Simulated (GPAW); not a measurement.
# CrN (P-6m2) in GPAW: settings compared

Aim: see how the results for CrN move with the level of theory and the settings. Levels: LDA, PBEsol. Tasks: equation of state, band structure.

Everything below comes from runs of GPAW 26.7.0. Logs are shortened: lines on timing, memory, paths and dates and some standing lists are left out, and cuts for length are marked. The log counts tension as positive stress, the text compression.

### Step 1. Starting point

Symmetry: P-6m2, No. 187, hexagonal system. Conventional cell: a = 2.672 Å, b = 2.672 Å, c = 2.579 Å, α = 90.00°, β = 90.00°, γ = 120.00°. Around Cr (site symmetry -6m2) lie 6 N at 2.01 Å. Around N (site symmetry -6m2) lie 6 Cr at 2.01 Å.

The cell comes from a database or a generator and needn't be the stable form of this composition.

### Step 2. Equation of state, LDA, collinear spin, ferromagnetic start

Input file run.py:

```python
from ase import Atoms
from ase.eos import EquationOfState
from ase.io import Trajectory
from ase.units import GPa
from gpaw import GPAW, PW

atoms = Atoms(['Cr', 'N'],
              cell=[[2.6717856673, 0.0, 0.0],
                    [-1.3358928337, 2.3138342614, 0.0],
                    [0.0, 0.0, 2.57894308]],
              scaled_positions=[[0.6666666667, 0.3333333333, 0.5],
                                [0.3333333333, 0.6666666667, 0.0]],
              pbc=True)
atoms.set_initial_magnetic_moments([3.0, 0.0])

traj = Trajectory('eos.traj', 'w')
volumes, energies = [], []
for x in [0.94, 0.96, 0.98, 1.0, 1.02, 1.04, 1.06]:
    a = atoms.copy()
    a.set_cell(atoms.cell * x**(1 / 3), scale_atoms=True)
    calc = GPAW(mode=PW(800),
                xc='LDA',
                kpts={'size': (9, 9, 8), 'gamma': True},
                occupations={'name': 'fermi-dirac', 'width': 0.05},
                nbands=15,
                convergence={'density': 1e-05, 'energy': 1e-05},
                maxiter=150,
                txt=f'eos-{x:.2f}.txt')
    a.calc = calc
    energies.append(a.get_potential_energy(force_consistent=True))
    volumes.append(a.get_volume())
    p = -a.get_stress()[:3].mean() / GPa
    calc.write(f'eos-{x:.2f}.gpw')
    traj.write(a)
    print(f'{x:.2f} {volumes[-1]:10.4f} A^3 {energies[-1]:14.6f} eV {p:9.3f} GPa', flush=True)

v0, e0, B = EquationOfState(volumes, energies, eos='birchmurnaghan').fit()
print(f'V0 = {v0:.4f} A^3, E0 = {e0:.6f} eV, B0 = {B / GPa:.2f} GPa')
```

Potentials or basis: the program's PAW data sets (release 1.2.1) made for this functional, pw.

On the command line:

```bash
OMP_NUM_THREADS=1 python run.py
```

The log of the run:

```text
__  _  _
 | _ |_)|_||  |
 |__||  | ||/\| - 26.7.0

Input parameters:
  mode=PW(ecut=800.0),
  convergence={'density': 1e-05, 'energy': 1e-05},
  kpts=MonkhorstPack(size=(9, 9, 8), gamma=True),
  maxiter=150,
  nbands=15,
  occupations=Occupations(name='fermi-dirac', width=0.05),
  xc=XC(name='LDA')

Diagonalizing LCAO Hamiltonian
Converting LCAO to pw mode

          Cr
        N

Atoms  # Å, Bohr magnetons
|   | symbol |         x |        y |        z |    initial magnetic moments |
|---|--------|-----------|----------|----------|-----------------------------|
| 0 |     Cr |  1.308622 | 0.755533 | 1.263148 | ( 0.0000,  0.0000,  3.0000) |
| 1 |      N | -0.000000 | 1.511067 | 0.000000 | ( 0.0000,  0.0000,  0.0000) |

Unit cell  # Å
| periodic |         x |        y |        z |  lengths |     angles |
|----------|-----------|----------|----------|----------|------------|
|      yes |  2.617244 | 0.000000 | 0.000000 | 2.617244 |  90.000000 |
|      yes | -1.308622 | 2.266600 | 0.000000 | 2.617244 |  90.000000 |
|      yes |  0.000000 | 0.000000 | 2.526297 | 2.526297 | 120.000000 |

Number of symmetries: 12
Symmetry operations  # r_c * U_cc + t_c -> r_c
|    | kind |            matrix            |
|----|------|------------------------------|
|  0 |  σ   |  1, 1, 0,  0,-1, 0,  0, 0, 1 |
|  1 |  C2  |  1, 1, 0,  0,-1, 0,  0, 0,-1 |
|  2 |  E   |  1, 0, 0,  0, 1, 0,  0, 0, 1 |
|  3 |  σ   |  1, 0, 0,  0, 1, 0,  0, 0,-1 |
|  4 |  C3  |  0, 1, 0, -1,-1, 0,  0, 0, 1 |
|  5 |  S3  |  0, 1, 0, -1,-1, 0,  0, 0,-1 |
|  6 |  σ   |  0,-1, 0, -1, 0, 0,  0, 0, 1 |
|  7 |  C2  |  0,-1, 0, -1, 0, 0,  0, 0,-1 |
|  8 |  σ   | -1, 0, 0,  1, 1, 0,  0, 0, 1 |
|  9 |  C2  | -1, 0, 0,  1, 1, 0,  0, 0,-1 |
| 10 |  C3  | -1,-1, 0,  1, 0, 0,  0, 0, 1 |
| 11 |  S3  | -1,-1, 0,  1, 0, 0,  0, 0,-1 |

BZ-sampling:
  Number of BZ points: 648
  Number of IBZ points: 60

  Monkhorst-Pack size: [9, 9, 8]
  Monkhorst-Pack shift: [0.0, 0.0, 0.0625]

K-points  # in reciprocal-cell coordinates
|     |                                coordinates |     weight |
|-----|--------------------------------------------|------------|
|   0 | (  0.00000000,   0.00000000,   0.00000000) | 0.00154321 |
|   1 | (  0.00000000,   0.00000000,   0.12500000) | 0.00308642 |
|   2 | (  0.00000000,   0.00000000,   0.25000000) | 0.00308642 |
|   3 | (  0.00000000,   0.00000000,   0.37500000) | 0.00308642 |
|   4 | (  0.00000000,   0.00000000,   0.50000000) | 0.00154321 |
|   5 | (  0.11111111,   0.00000000,   0.00000000) | 0.00925926 |
|   6 | (  0.11111111,   0.00000000,   0.12500000) | 0.01851852 |
|   7 | (  0.11111111,   0.00000000,   0.25000000) | 0.01851852 |
|   8 | (  0.11111111,   0.00000000,   0.37500000) | 0.01851852 |
|   9 | (  0.11111111,   0.00000000,   0.50000000) | 0.00925926 |
| ... |                                            |            |
|  59 | (  0.44444444,   0.44444444,   0.50000000) | 0.00925926 |

Plane wave coefficients: 798
Cutoff: 800.0 eV

Spin-components: 2 (collinear spins)
Bands:           15
Projectors:      11
Spin-degeneracy: 1
Datatype:        complex128

Parallelization:
  kpt:    1
  domain: 1
  band:   1

Density:
  Valence electrons: 11.0
  Components: 2
  Grid points: [18 18 18]
  Charge: 0.0  # |e|

Potential:
  Grid points: [18 18 18]

species:
  Cr:
    name:    Chromium
    Z:       24.0
    valence: 6
    core:    18
    charge:  0.0  # [|e|]
    compensation charges:
      type: gauss
      rc: 0.35  # [Å]
      lmax: 2
    cutoffs:
      filter: 2.14  # [Å]
      core: 3.04  # [Å]
    projectors
    | kind |    occ | energy [eV] | rcut [Å] |
    |------|--------|-------------|----------|
    |   4s |  1.000 |      -4.191 |    1.164 |
    |   4p |  0.000 |      -1.079 |    1.217 |
    |   3d |  5.000 |      -3.128 |    1.111 |
    |    s |        |      23.021 |    1.164 |
    |    p |        |      26.132 |    1.217 |
    |    d |        |      24.083 |    1.111 |

    Using partial waves for Cr as LCAO basis

  N:
    name:    Nitrogen
    Z:       7.0
    valence: 5
    core:    2
    charge:  0.0  # [|e|]
    compensation charges:
      type: gauss
      rc: 0.18  # [Å]
      lmax: 2
    cutoffs:
      filter: 1.11  # [Å]
      core: 0.96  # [Å]
    projectors
    | kind |    occ | energy [eV] | rcut [Å] |
    |------|--------|-------------|----------|
    |   2s |  2.000 |     -18.420 |    0.603 |
    |   2p |  3.000 |      -7.237 |    0.529 |
    |    s |        |       8.791 |    0.603 |
    |    p |        |      19.974 |    0.529 |
    |    d |        |       0.000 |    0.577 |

    Using partial waves for N as LCAO basis

Reference energy: -29997.557805  # eV

eigensolver:
  PPCG
  Converge bands: occupied
  niter=2

density mixing:
  MSR1-Mixer
  Pratt-step length: 0.05
  Maximum mixing coefficient: 0.75
  Old densities: 10
  SVD Regularization: 0.005
  Good broyden scale: 1.0
  Trust region scale: 1.0
  Backstep threshold: 4.0
  History deletion threshold: 6.0
  Fourier metric: weight=20.0, sigma=0.015

occupation numbers:
  Fermi-Dirac:
    width: 0.0500  # eV

poisson solver:
  ecut: 6400.0  # eV

xc functional:
  name: None

convergence criteria:
- Maximum integral of absolute [dens]ity change: 1e-05 electrons / valence electron
- Maximum [total energy] change in last 3 cyles: 1e-05 eV / valence electron
- Maximum integral of absolute [eigenst]ate change: 4e-08 eV^2 / valence electron
maximum number of iterations: 150

SCF iterations
|iter     | |      energy | eigst |  dens |  magmom |
|---------|-|-------------|-------|-------|---------|
|iter:   1| |  -21.445935 | +0.30 |       |  +2.9892|
|iter:   2| |  -21.171408 | -1.55 | -0.49 |  +2.8867|
|iter:   3| |  -20.994327 | -1.27 | -0.54 |  +1.9447|
|iter:   4| |  -21.176116 | -2.24 | -0.86 |  +1.2398|
|iter:   5| |  -21.259057 | -2.34 | -1.07 |  +0.4084|
|iter:   6| |  -21.272154 | -2.73 | -1.50 |  +0.0569|
|iter:   7| |  -21.275685 | -3.50 | -1.75 |  +0.0255|
|iter:   8| |  -21.276761 | -3.89 | -2.09 |  +0.0161|
|iter:   9| |  -21.276770 | -5.03 | -2.77 |  +0.0063|
|iter:  10| |  -21.276769c| -6.30 | -3.36 |  +0.0025|
|iter:  11| |  -21.276770c| -7.44c| -3.96 |  +0.0011|
|iter:  12| |  -21.276770c| -7.85c| -4.48 |  +0.0003|
|iter:  13| |  -21.276770c| -8.23c| -4.82 |  +0.0000|
|iter:  14| |  -21.276770c| -9.13c| -5.42c|  -0.0000|

Converged in 14 steps
Energy contributions relative to reference atoms: (reference = -29997.557805)

Energy contributions:
  Kinetic:           4.855592
  Coulomb:          -9.129579
  Zero:              0.348001
  External:          0.000000
  Xc:              -17.343854
  Entropy:          -0.013860
  Spinorbit:         0.000000
  ----------------------------
  Free energy:     -21.283700
  Extrapolated:    -21.276770

dipole moment: (1.479153, -0.853972, -6.263448)  # |e|*Ang

Total magnetic moment: (0.000000, 0.000000, -0.000012)

Local magnetic moments
|        x |        y |         z |
|----------|----------|-----------|
| 0.000000 | 0.000000 | -0.000013 |  # Cr   0
| 0.000000 | 0.000000 |  0.000003 |  # N    1

Fermi level: 14.023
Eigenvalues  # (at kpt = [0.000, 0.000, 0.000])
| band index |      eig [eV] | occ [0-1] |      eig [eV] | occ [0-1] |
|------------|---------------|-----------|---------------|-----------|
|          0 |        -5.023 |     1.000 |        -5.023 |     1.000 |
|          1 |         9.120 |     1.000 |         9.120 |     1.000 |
|          2 |         9.120 |     1.000 |         9.120 |     1.000 |
|          3 |         9.594 |     1.000 |         9.594 |     1.000 |
|          4 |        11.468 |     1.000 |        11.468 |     1.000 |
|          5 |        14.343 |     0.002 |        14.343 |     0.002 |
|          6 |        14.343 |     0.002 |        14.343 |     0.002 |
|          7 |        16.611 |     0.000 |        16.611 |     0.000 |
|          8 |        16.611 |     0.000 |        16.611 |     0.000 |
|          9 |        18.908 |     0.000 |        18.908 |     0.000 |
|         10 |        20.947 |     0.000 |        20.947 |     0.000 |
|         11 |        22.090 |     0.000 |        22.090 |     0.000 |
|         12 |        22.342 |     0.000 |        22.342 |     0.000 |
|        ... |               |           |               |           |
|         14 |        30.227 |     0.000 |        30.227 |     0.000 |

No gap
No difference between direct/indirect transitions

Stress tensor  # eV/Ang^3
|         x |         y |         z |
|-----------|-----------|-----------|
| -0.054546 | -0.000000 |  0.000000 |
| -0.000000 | -0.054546 |  0.000000 |
|  0.000000 |  0.000000 | -0.087253 |

# Writing to eos-0.94.gpw (mode='')
```

Wall time 5 min (1 thread of Arm Neoverse V2, shared host); peak memory 0.29 GiB.

Results:

```yaml
Equilibrium_volume: 7.69 Å³/atom
Bulk_modulus_at_fixed_shape_and_positions: 429 GPa
Pressure_derivative_of_the_bulk_modulus: 4.6
```

Energy against volume, from the lowest point:
```
volume (Å³/atom)  energy (meV/atom)
           7.493               6.73
           7.653               0.00
           7.812               2.36
           7.972              12.76
           8.131              30.44
           8.290              54.53
           8.450              84.29
```

Caveat: the cell was scaled at fixed shape and fractional positions, which overstates the stiffness of a crystal with free parameters, most of all of layers and chains.

[end of part 1 of 2]
